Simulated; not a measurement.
Varying the input for SrTl

All trials start from this input:

```yaml
crystal:
  lattice:
    - [4.032, 0.0, 0.0]
    - [0.0, 4.032, 0.0]
    - [0.0, 0.0, 4.032]
  atoms:
    - { symbol: Sr, position: [0.0, 0.0, 0.0] }
    - { symbol: Tl, position: [0.5, 0.5, 0.5] }
basis:
  ecutwfc: 420
kpoints:
  mp_grid: { grid: [4, 4, 4] }
hamiltonian:
  xc: pbe
scf:
  occupations: { method: gaussian, width: 0.1 }
output:
  forces: true
  stress: true
  eigenvalues: true
```

Command:

```bash
dft run input.yaml --threads 1 --pin off --max-ram 1331MiB --backend cpu --events-out ev --progress --plain --runs-dir out
```

The run converges in 6 SCF iterations on 10 irreducible k-points: pressure 1.44 GPa, no gap.

The inputs are trials, many of them unsound on purpose. Their numbers show the effect of the settings and aren't properties of the material. Each trial's input is given as a difference from the reference's; energies are extrapolated to zero smearing where there is one, and pressure is positive in compression. Charged cells sit in a uniform background, and their pressures hang on that convention.

**Question.** Trial 1:

```diff
 hamiltonian:
-  xc: pbe
+  xc: revpbe
```

What does the program give?

**Answer.** The run converges in 6 SCF iterations on 10 irreducible k-points: pressure 2.52 GPa, no gap.

**Question.** Trial 2 (origin moved):

```diff
 crystal:
   atoms:
-    - { symbol: Sr, position: [0.0, 0.0, 0.0] }
-    - { symbol: Tl, position: [0.5, 0.5, 0.5] }
+    - { symbol: Sr, position: [0.277, 0.656, 0.824], spin: -1.0 }
+    - { symbol: Tl, position: [0.777, 1.156, 1.324] }
 basis:
-  ecutwfc: 420
+  ecutwfc: "19 Ha"
 kpoints:
-  mp_grid: { grid: [4, 4, 4] }
+  mp_grid: { grid: [2, 2, 2], shift: [0.25, 0.25, 0.25] }
 hamiltonian:
-  xc: pbe
+  xc: rpbe
 scf:
-  occupations: { method: gaussian, width: 0.1 }
+  occupations: { method: tetrahedron_uncorrected }
+  lower_state_search: "off"
 output:
+  populations: true
+magnetization:
+  spin_polarized: true
```

What happens?

**Answer.** The run converges in 15 SCF iterations on 4 irreducible k-points: pressure 3.85 GPa, no gap, cell moment 0.00 μB. It warns that the printed bands weren't solved further after the SCF; that the starting moments were lost; that the mesh lowers the symmetry.

**Question.** Trial 3 (volume scaled):

```diff
 crystal:
   lattice:
-    - [4.032, 0.0, 0.0]
-    - [0.0, 4.032, 0.0]
-    - [0.0, 0.0, 4.032]
+    - [3.8313305219, 0.0, 0.0]
+    - [0.0, 3.8313305219, 0.0]
+    - [0.0, 0.0, 3.8313305219]
 hamiltonian:
+  dispersion: d3bj
```

What does the program give?

**Answer.** The run converges in 6 SCF iterations on 10 irreducible k-points: pressure 5.86 GPa, no gap.

**Question.** Trial 4 (one atom moved):

```diff
 crystal:
   atoms:
-    - { symbol: Tl, position: [0.5, 0.5, 0.5] }
+    - { symbol: Tl, position: [0.5, 0.5496031746, 0.5] }
-basis:
-  ecutwfc: 420
+basis: {}
 kpoints:
-  mp_grid: { grid: [4, 4, 4] }
+  mp_grid: { grid: [1, 1, 1] }
 hamiltonian:
-  xc: pbe
+  xc: r2scan
+  pseudopotentials: { kind: nc }
 scf:
-  occupations: { method: gaussian, width: 0.1 }
+  occupations: { method: fermi_dirac, width: "300 K" }
+  eigensolver: { mixed_precision: false }
+  max_iter: 65
```

What does the program give?

**Answer.** The run converges in 9 SCF iterations on 1 irreducible k-point: at 930 eV, the cutoff that these potentials take when none is typed, pressure -2.21 GPa, largest force 4.552 eV/Å, no gap.

**Question.** Trial 5:

```diff
 kpoints:
-  mp_grid: { grid: [4, 4, 4] }
+  mp_grid: { kspacing: 1.1 }
 scf:
+  n_extra_bands: 5
```

How does this run end?

**Answer.** The run converges in 6 SCF iterations on 4 irreducible k-points: energy 575 meV per atom below the reference, pressure 0.31 GPa, no gap.

**Question.** Trial 6:

```diff
 basis:
-  ecutwfc: 420
+  ecutwfc: 30
 hamiltonian:
-  xc: pbe
+  xc: blyp
 scf:
+  max_iter: 62
```

What happens?

**Answer.** The run converges in 11 SCF iterations on 10 irreducible k-points: pressure -626 GPa (unreliable at so low a cutoff), no gap. It warns that the cutoff lies under the recommended one, 420 eV for these potentials.

**Question.** Trial 7 (strained):

```diff
 crystal:
   lattice:
-    - [4.032, 0.0, 0.0]
-    - [0.0, 4.032, 0.0]
-    - [0.0, 0.0, 4.032]
+    - [4.0333808211, 0.0132515937, 0.0908033863]
+    - [0.0132515937, 3.9245132303, 0.0270905109]
+    - [0.0908033863, 0.0270905109, 4.2445834012]
 basis:
-  ecutwfc: 420
+  ecutwfc: 340
 scf:
+  max_iter: 40
 output:
+  efg: {}
```

How does this run end?

**Answer.** The run converges in 6 SCF iterations on 36 irreducible k-points: energy 13.7 meV per atom below the reference, pressure 1.01 GPa, no gap. It warns that the cutoff lies under the recommended one, 420 eV for these potentials; that field gradients leave spin–orbit coupling out.

**Question.** Trial 8:

```diff
+total_charge: -1
-basis:
-  ecutwfc: 420
+basis: {}
 kpoints:
+  band_path: { path: [VBM, CBM], npoints: 5 }
```

What does the program give?

**Answer.** The run converges in 7 SCF iterations on 10 irreducible k-points: pressure -6.55 GPa (with the neutralising background of the charged cell), no gap.

**Question.** Trial 9 (volume scaled):

```diff
 crystal:
   lattice:
-    - [4.032, 0.0, 0.0]
-    - [0.0, 4.032, 0.0]
-    - [0.0, 0.0, 4.032]
+    - [3.6714377917, 0.0, 0.0]
+    - [0.0, 3.6714377917, 0.0]
+    - [0.0, 0.0, 3.6714377917]
+  symmetry: { tolerance: 0.001 }
```

What happens?

**Answer.** The run converges in 6 SCF iterations on 10 irreducible k-points: energy 380 meV per atom above the reference, pressure 18.00 GPa, no gap.

**Question.** Trial 10:

```diff
 basis:
-  ecutwfc: 420
+  ecutwfc: 500
+  ecutrho_ratio: 3
 kpoints:
-  mp_grid: { grid: [4, 4, 4] }
+  mp_grid: { grid: [2, 1, 1] }
 hamiltonian:
-  xc: pbe
+  xc: r2scan
 scf:
-  occupations: { method: gaussian, width: 0.1 }
+  occupations: { method: gaussian }
+magnetization:
+  spin_polarized: true
```

What happens?

**Answer.** The run converges in 11 SCF iterations on 2 irreducible k-points: pressure -1.76 GPa, no gap, cell moment 2.00 μB. It warns that the density cutoff lies under the recommended one; that no starting moments were given; that the mesh lowers the symmetry.

Wall time of the runs with 2 atoms in the input: BLYP single point, 1.8 s; PBE single point (5 runs), 2.4 to 22 s each; revPBE single point, 3.1 s; PBE+D3(BJ) single point, 3.4 s; RPBE single point, 7.5 s; r2SCAN single point (2 runs), 11 to 13 s each. They ran on one thread (processor not recorded). Each time covers all that its run computed. The program was a development build.
